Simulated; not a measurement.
## Calculated field gradients at the nuclei for Na2TiF6

The cell is a Materials Project structure (computed, not necessarily an observed phase).

```cif
data_structure
_symmetry_space_group_name_H-M 'P 1'
_symmetry_Int_Tables_number 1
_cell_length_a 9.1337
_cell_length_b 9.1337
_cell_length_c 5.0310
_cell_angle_alpha 90.000
_cell_angle_beta 90.000
_cell_angle_gamma 120.000
_cell_volume 363.48
loop_
_atom_site_label
_atom_site_type_symbol
_atom_site_fract_x
_atom_site_fract_y
_atom_site_fract_z
_atom_site_occupancy
Na1 Na 0.62832 0.00000 0.00000 1
Na2 Na 0.37168 0.37168 0.00000 1
Na3 Na 0.29235 0.00000 0.50000 1
Na4 Na 0.00000 0.29235 0.50000 1
Na5 Na 0.70765 0.70765 0.50000 1
Na6 Na 0.00000 0.62832 0.00000 1
Ti7 Ti 0.66667 0.33333 0.50315 1
Ti8 Ti 0.33333 0.66667 0.49685 1
Ti9 Ti 0.00000 0.00000 0.00000 1
F10 F 0.47184 0.24835 0.29068 1
F11 F 0.19448 0.11096 0.78715 1
F12 F 0.45214 0.59170 0.28398 1
F13 F 0.24835 0.47184 0.70932 1
F14 F 0.13956 0.54786 0.28398 1
F15 F 0.80552 0.91649 0.21285 1
F16 F 0.08351 0.88904 0.21285 1
F17 F 0.91649 0.80552 0.78715 1
F18 F 0.11096 0.19448 0.21285 1
F19 F 0.22349 0.75165 0.70932 1
F20 F 0.88904 0.08351 0.78715 1
F21 F 0.59170 0.45214 0.71602 1
F22 F 0.40830 0.86044 0.28398 1
F23 F 0.77651 0.52816 0.29068 1
F24 F 0.54786 0.13956 0.71602 1
F25 F 0.86044 0.40830 0.71602 1
F26 F 0.75165 0.22349 0.29068 1
F27 F 0.52816 0.77651 0.70932 1
```

Atoms are numbered from 1 in the order listed; like atoms form one site, named after its first atom.

Computed with an electronic-structure code: DFT, r2SCAN, plane waves and PAW, scalar-relativistic, 500 eV cutoff, Γ-centred 3×3×5 k-points, Fermi–Dirac smearing 0.02 eV.

V_zz is the principal component of the electric field gradient with the largest magnitude, η = (V_xx − V_yy)/V_zz and C_Q = eQV_zz/h. ν_Q = 3|C_Q|/[2I(2I − 1)].

²³Na: I = 3/2, Q = 104.0 mb; Ti-49: I = 7/2, Q = 247.0 mb. Q values from Pyykkö, Mol. Phys. 116, 1328 (2018).

Task: What field gradients does the calculation give at each kind of site?

Result: 

| site | atoms (order as listed) | first shell | C_Q (MHz) | η | ν_Q (MHz) |
| --- | --- | --- | --- | --- | --- |
| Na1 | 1, 2, 6 | 6 F at 2.27–2.36 Å | -0.566 | 0.38 | 0.283 |
| Na3 | 3, 4, 5 | 6 F at 2.20–2.30 Å | 1.05 | 0.80 | 0.524 |
| Ti7 | 7, 8 | 6 F at 1.88 Å | 2.67 | 0.00 | 0.191 |
| Ti9 | 9 | 6 F at 1.88 Å | 1.84 | 0.00 | 0.131 |

An axis of threefold or higher order runs through Ti7 and Ti9, so V_zz lies along it and η is zero.

F has no stable isotope with a ground-state quadrupole moment in the table, so these sites are left out.

A run of the calculation behind this (27 atoms in its input) needed 3 min of wall time on one thread of Arm Neoverse V1. Command: `dft run input.yaml --threads 1 --pin off --max-ram 2560MiB --backend cpu --events-out ev --progress --plain --runs-dir out`. The host was shared, and the program was a development build.
